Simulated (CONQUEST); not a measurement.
Write the native input for CONQUEST 1.3 that does the following.

* Task: band structure
* Functional: LDA
* Potentials or basis: PseudoDojo NC LDA, SZP, grid cutoff 100 Ha
* k mesh: 5 × 5 × 4
* Occupations: fermi-dirac, width 0.1 eV
* Spin: collinear spin, antiferromagnetic start
* Starting moments: [0.5, -0.5, 0.0, 0.0] μB
* Solver: diagonalisation
* SCF tolerance: 1e-06

The system is ZrB.

```xyz
4
Lattice="3.2880 0.0000 0.0000 0.0000 3.2880 0.0000 0.0000 0.0000 4.6500" Properties=species:S:1:pos:R:3 pbc="T T T"
Zr    1.6339    1.6346    2.3452
Zr    3.2780    3.2787    0.0202
B     0.0019    3.2820    2.3216
B     1.6460    1.6380    4.6466
```

The cell isn't the ideal one: atoms moved at random, drawn with an rms of 0.02 Å.

These files were run (other wordings do the same):

Conquest_input

```
IO.Title ZrB
IO.Coordinates coords.dat
IO.FractionalAtomicCoords T
IO.Iprint 2
IO.Iprint_init 1
General.NumberOfSpecies 3
General.PseudopotentialType hamann
General.FunctionalType 2
General.DifferentFunctional T
AtomMove.TypeOfRun static
AtomMove.FullStress T
Grid.GridCutoff 100
DM.SolutionMethod diagon
Diag.MPMesh F
Diag.kT 0.00367493
minE.SCTolerance 1e-6
SC.MaxIters 100
Spin.SpinPolarised T
Spin.FixSpin F
SC.LinearMixingFactor 0.3
SC.MaxPulay 8
SC.LateStageReset 10
minE.SelfConsistent F
General.LoadRho T
Diag.KspaceLines T
Diag.NumKptLines 9
Diag.NumKpts 8
IO.writeDOS T
%block ChemicalSpeciesLabel
1 91.220 Zr_1
2 91.220 Zr_2
3 10.810 B
%endblock
%block Zr_1
Atom.SpinNeUp 6.2500
Atom.SpinNeDn 5.7500
%endblock
%block Zr_2
Atom.SpinNeUp 5.7500
Atom.SpinNeDn 6.2500
%endblock
%block B
Atom.SpinNeUp 1.5000
Atom.SpinNeDn 1.5000
%endblock
%block Diag.KpointLines
0.000000 0.000000 0.000000
0.000000 0.500000 0.000000
0.000000 0.500000 0.000000
0.500000 0.500000 0.000000
0.500000 0.500000 0.000000
0.000000 0.000000 0.000000
0.000000 0.000000 0.000000
0.000000 0.000000 0.500000
0.000000 0.000000 0.500000
0.000000 0.500000 0.500000
0.000000 0.500000 0.500000
0.500000 0.500000 0.500000
0.500000 0.500000 0.500000
0.000000 0.000000 0.500000
0.000000 0.500000 0.000000
0.000000 0.500000 0.500000
0.500000 0.500000 0.000000
0.500000 0.500000 0.500000
%endblock
```

coords.dat

```
    6.2135074324     0.0000000000     0.0000000000
    0.0000000000     6.2135074324     0.0000000000
    0.0000000000     0.0000000000     8.7872264795
4
  0.4969355000   0.4971465000   0.5043435000 1 T T T
  0.9969355000   0.9971465000   0.0043435000 2 T T T
  0.0005895000   0.9981665000   0.4992625000 3 T T T
  0.5005895000   0.4981665000   0.9992625000 3 T T T
```

Conquest_input (of the self-consistent run)

```
IO.Title ZrB
IO.Coordinates coords.dat
IO.FractionalAtomicCoords T
IO.Iprint 2
IO.Iprint_init 1
General.NumberOfSpecies 3
General.PseudopotentialType hamann
General.FunctionalType 2
General.DifferentFunctional T
AtomMove.TypeOfRun static
AtomMove.FullStress T
Grid.GridCutoff 100
DM.SolutionMethod diagon
Diag.MPMesh T
Diag.GammaCentred T
Diag.MPMeshX 5
Diag.MPMeshY 5
Diag.MPMeshZ 4
Diag.kT 0.00367493
minE.SCTolerance 1e-6
SC.MaxIters 100
IO.AtomChargeOutput T
Spin.SpinPolarised T
Spin.FixSpin F
SC.LinearMixingFactor 0.3
SC.MaxPulay 8
SC.LateStageReset 10
IO.DumpChargeDensity T
IO.DumpTotPot T
%block ChemicalSpeciesLabel
1 91.220 Zr_1
2 91.220 Zr_2
3 10.810 B
%endblock
%block Zr_1
Atom.SpinNeUp 6.2500
Atom.SpinNeDn 5.7500
%endblock
%block Zr_2
Atom.SpinNeUp 5.7500
Atom.SpinNeDn 6.2500
%endblock
%block B
Atom.SpinNeUp 1.5000
Atom.SpinNeDn 1.5000
%endblock
```

Potentials or basis: PseudoDojo NC LDA, SZP, grid cutoff 100 Ha.

Run with:

```console
$ Conquest   # self-consistent run
$ Conquest   # the run along the path, in the same folder
```

Results of the run:

```json
{
  "Band gap along the path": "none (metal or under the smearing width)",
  "Net moment": "0.00 μB per cell"
}
```

Caveat: the k mesh is coarse (spacing up to 0.38 Å⁻¹), so the values aren't converged; the atomic basis is small; the box holds several primitive cells, so bands are folded and the points are those of the box's own zone; the basis of atomic orbitals isn't converged, which shifts pressures, moduli and gaps.

It took 7.2 s on 1 thread of AMD EPYC 9R45 96-Core Processor (Zen 5), with other jobs on the host, peak memory 0.42 GiB.
